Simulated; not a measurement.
## NaZnSO4F: do the settings matter for the field gradients?

This input was run with an electronic-structure code:

```yaml
crystal:
  lattice:
    - [3.4137564637, -4.342696, 0.0]
    - [3.4137564637, 4.342696, 0.0]
    - [-2.920747394, 0.0, 6.6309541963]
  atoms:
    - { symbol: Na, position: [0.336601, 0.663399, 0.25] }
    - { symbol: Na, position: [0.663399, 0.336601, 0.75] }
    - { symbol: Zn, position: [0.0, 0.0, 0.0] }
    - { symbol: Zn, position: [0.0, 0.0, 0.5] }
    - { symbol: S, position: [0.679639, 0.320361, 0.25] }
    - { symbol: S, position: [0.320361, 0.679639, 0.75] }
    - { symbol: O, position: [0.878872, 0.322495, 0.14222] }
    - { symbol: O, position: [0.677505, 0.121128, 0.35778] }
    - { symbol: O, position: [0.121128, 0.677505, 0.85778] }
    - { symbol: O, position: [0.322495, 0.878872, 0.64222] }
    - { symbol: O, position: [0.413237, 0.257761, 0.100957] }
    - { symbol: O, position: [0.742239, 0.586763, 0.399043] }
    - { symbol: O, position: [0.586763, 0.742239, 0.899043] }
    - { symbol: O, position: [0.257761, 0.413237, 0.600957] }
    - { symbol: F, position: [0.085736, 0.914264, 0.25] }
    - { symbol: F, position: [0.914264, 0.085736, 0.75] }
kpoints:
  mp_grid: { grid: [4, 4, 3] }
scf:
  occupations: { method: fermi_dirac, width: 0.02 }
hamiltonian:
  xc: pbe
  pseudopotentials: { kind: paw }
output:
  forces: true
  stress: true
  populations: true
  efg:
    quadrupole_moments_barn: { Na: 0.104, Zn: 0.122, S: -0.0694, O: -0.02558 }
    contact_densities: true
```

It converged. Of its output the block on the nuclei alone is shown, without the SCF iterations, energies, forces and stress (one atom of each set):

```
--- PAW observables at the nuclei: V_zz in 10²¹ V/m², potentials from the cell's mean, atoms counted from 1 ---
  atom   1  Na V_zz =    -1.550436   η = 0.6772   by run symmetry: allowed   C_q = -3.8989 MHz
            electrostatic potential = -978.275897 V   contact ρ = 5903.944185 e/Å³
  atom   3  Zn V_zz =    -5.603970   η = 0.6723   by run symmetry: allowed   C_q = -16.5314 MHz
            electrostatic potential = -3940.595138 V   contact ρ = 166575.884793 e/Å³
  atom   5  S  V_zz =    +0.471239   η = 0.3694   by run symmetry: allowed   C_q = -0.7908 MHz
            electrostatic potential = -1624.273527 V   contact ρ = 19755.040498 e/Å³
  atom   7  O  V_zz =   +14.377396   η = 0.1374   by run symmetry: allowed   C_q = -8.8927 MHz
            electrostatic potential = -619.672373 V   contact ρ = 2157.544075 e/Å³
  atom  11  O  V_zz =   +14.564275   η = 0.0966   by run symmetry: allowed   C_q = -9.0083 MHz
            electrostatic potential = -619.821089 V   contact ρ = 2157.561314 e/Å³
  atom  15  F  V_zz =   +10.635070   η = 0.4766   by run symmetry: allowed
            electrostatic potential = -736.516240 V   contact ρ = 3126.877084 e/Å³
```

(1) Can these gradients be trusted, and how do they compare with a run on standard settings?

## Answers

(1) They agree with the standard run. Against the standard input the change is `kpoints.mp_grid.grid`: [5, 5, 4] → [4, 4, 3]. A site carries the number of its first atom; V_zz in 10²¹ V/m².

| site | atom | V_zz standard | η standard | V_zz here | η here |
| --- | --- | --- | --- | --- | --- |
| Na | 1 | -1.55 | 0.68 | -1.55 | 0.68 |
| Zn | 3 | -5.60 | 0.67 | -5.60 | 0.67 |
| S | 5 | 0.47 | 0.37 | 0.47 | 0.37 |
| O7 | 7 | 14.38 | 0.14 | 14.38 | 0.14 |
| O11 | 11 | 14.56 | 0.10 | 14.56 | 0.10 |
| F | 15 | 10.63 | 0.48 | 10.64 | 0.48 |

No V_zz moves by more than 0.01. SCF iterations: 7 and 7. In the changed run the k-mesh is coarser than the standard one, yet the gradients stay close to the reference.

Run times: of two timed runs behind this (inputs of 16 atoms), the shorter took 14 s of wall time and the longer 25 s, on one thread of Intel Xeon Platinum 8488C (Sapphire Rapids). Launch command: `dft run input.yaml --threads 1 --pin off --max-ram 2560MiB --backend cpu --events-out ev --progress --plain --runs-dir out`. The hosts were shared with other jobs. The program was a development build.
